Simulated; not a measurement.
A plane-wave DFT run (scalar-relativistic PAW potentials unless the input names others): input and command.

```yaml
crystal:
  lattice:
    - [2.6607978182, 1.5362123366, 4.2244335975]
    - [-2.6607978182, 1.5362123366, 4.2244335975]
    - [0.0, -3.0724246732, 4.2244335975]
  atoms:
    - { symbol: Na, position: [0.5, 0.5, 0.5] }
    - { symbol: Na, position: [0.2610772151, 0.2610772151, 0.2610772151] }
    - { symbol: Na, position: [0.7389227849, 0.7389227849, 0.7389227849] }
    - { symbol: Hg, position: [0.0, 0.0, 0.0] }
basis:
  ecutwfc: 30
kpoints:
  mp_grid: { grid: [9, 9, 9] }
hamiltonian:
  xc: pbesol
scf:
  occupations: { method: gaussian, width: 0.1 }
  max_iter: 60
output:
  forces: true
  eigenvalues: true
  stress: true
```

```bash
dft run input.yaml --threads 1 --pin off --max-ram 1331MiB --backend cpu --events-out ev --progress --plain --runs-dir out
```

Abridged log:
```
Basis set: ecut = 30 eV, 45 PW (Γ), exchange–correlation on 20×20×20 points (8 copies of the dense FFT grid, shifted against one another)
Bands: 29, of which v1, the nominal top of the filled ones, is band 24 counted from 1 (23 counted from 0)
Symmetry: 12 space group operations
k-points: 85 of 729
SCF iter   1: F=—  HF=-16741.704881 eV  |F-HF|=—  |Δ(HF+E_count)|=         —  Δρ=1.43e0  dr2=2.21e3  ethr=1.77e-3  ⟨swp⟩=1.0  Hψ=3300  notcnv=0
SCF iter   2: F=—  HF=-14800.936776 eV  |F-HF|=—  |Δ(HF+E_count)|=    1.94e3  Δρ=2.73e-1  dr2=1.76e2  ethr=1.77e-3  ⟨swp⟩=2.5  Hψ=5213  notcnv=0  defer=34
SCF iter   3: F=—  HF=-14670.584730 eV  |F-HF|=—  |Δ(HF+E_count)|=    1.30e2  Δρ=4.16e-2  dr2=5.88e0  ethr=1.77e-3  ⟨swp⟩=2.2  Hψ=4581  notcnv=0  defer=31
SCF iter   4: F=—  HF=-14665.920580 eV  |F-HF|=—  |Δ(HF+E_count)|=    4.66e0  Δρ=7.16e-3  dr2=1.66e-1  ethr=1.77e-3  ⟨swp⟩=1.8  Hψ=3787  notcnv=0  defer=35
SCF iter   5: F=—  HF=-14665.796047 eV  |F-HF|=—  |Δ(HF+E_count)|=   1.25e-1  Δρ=1.04e-3  dr2=2.82e-3  ethr=3.52e-4  ⟨swp⟩=1.4  Hψ=3194  notcnv=0  defer=34
SCF iter   6: F=—  HF=-14665.794260 eV  |F-HF|=—  |Δ(HF+E_count)|=   1.79e-3  Δρ=2.27e-4  dr2=1.54e-4  ethr=6.01e-6  ⟨swp⟩=2.0  Hψ=2662  notcnv=0  defer=34
SCF iter   7: F=—  HF=-14665.794148 eV  |F-HF|=—  |Δ(HF+E_count)|=   1.12e-4  Δρ=2.54e-5  dr2=1.86e-6  ethr=3.27e-7  ⟨swp⟩=2.0  Hψ=2743  notcnv=0  defer=34
SCF iter   8: F=—  HF=-14665.819361 eV  |F-HF|=—  |Δ(HF+E_count)|=   2.52e-2  Δρ=1.32e-5  dr2=2.59e-7  ethr=2.13e-10  ⟨swp⟩=6.1  Hψ=9112  notcnv=0
SCF iter   9: F=-14665.819361 eV  HF=-14665.819361 eV  |F-HF|=2.42e-9  |Δ(HF+E_count)|=   1.20e-7  Δρ=1.47e-6  dr2=3.44e-9  ethr=2.13e-10  ⟨swp⟩=3.0  Hψ=5843  notcnv=0
SCF 1 converged in 9 iterations: F = -14665.819361 eV  dr2 = 3.44e-9
SCF converged after 9 iterations
Free energy (F): -14665.819361 eV
Harris-Foulkes:  -14665.819361 eV  (|F-HF|=2.42e-9)
Internal energy: -14665.810738 eV  (E = F + TS)
E sigma→0 (E₀):  -14665.815050 eV
Entropy (-TS):   -0.008623 eV (-2.156 meV/atom)
Fermi energy:    22.772403 eV
--- Forces (eV/Å), atoms counted from 1 ---
  atom   1  Na     0.00000000     0.00000000     0.00000000
  atom   2  Na     0.00000000     0.00000000    -0.88594496
  atom   3  Na     0.00000000     0.00000000     0.88594496
  atom   4  Hg     0.00000000     0.00000000     0.00000000
--- Stress (GPa, compression-positive) ---
    -2224.069523       0.000000       0.000000
        0.000000   -2224.069523       0.000000
        0.000000       0.000000   -2249.681336
  P = ⅓ Tr σ = -2232.6068 GPa (-22326.068 kbar)
```

**Question.** Find the fault.

**Answer.** The fault is a cutoff far too low (basis.ecutwfc: 420 → 30, the first being the value of the sound run). Setting it back cures it. The log, from which this was withheld above, says: «Warning: basis.ecutwfc = 30 eV is below the records' recommended 420 eV, and the density's cutoff is lower with it unless basis.ecutrho_ratio is high enough to keep the records' density cutoff: compare with a run at a higher cutoff» The run converged all the same, with an energy at zero smearing 857.6 eV/atom above the reference's, pressure -2232.61 GPa, largest force 0.886 eV/Å, no gap on the mesh, so convergence alone doesn't show that an input is right. A reference run from the same start on usual settings converged with pressure 1.02 GPa, largest force 0.298 eV/Å, no gap on the mesh.

Timing: of two timed runs behind this (inputs of 4 atoms), the shorter took 3.1 s of wall time and the longer 21 s, on one thread (processor not recorded). Of these: PBEsol single point, 21 s. The program was a development build.
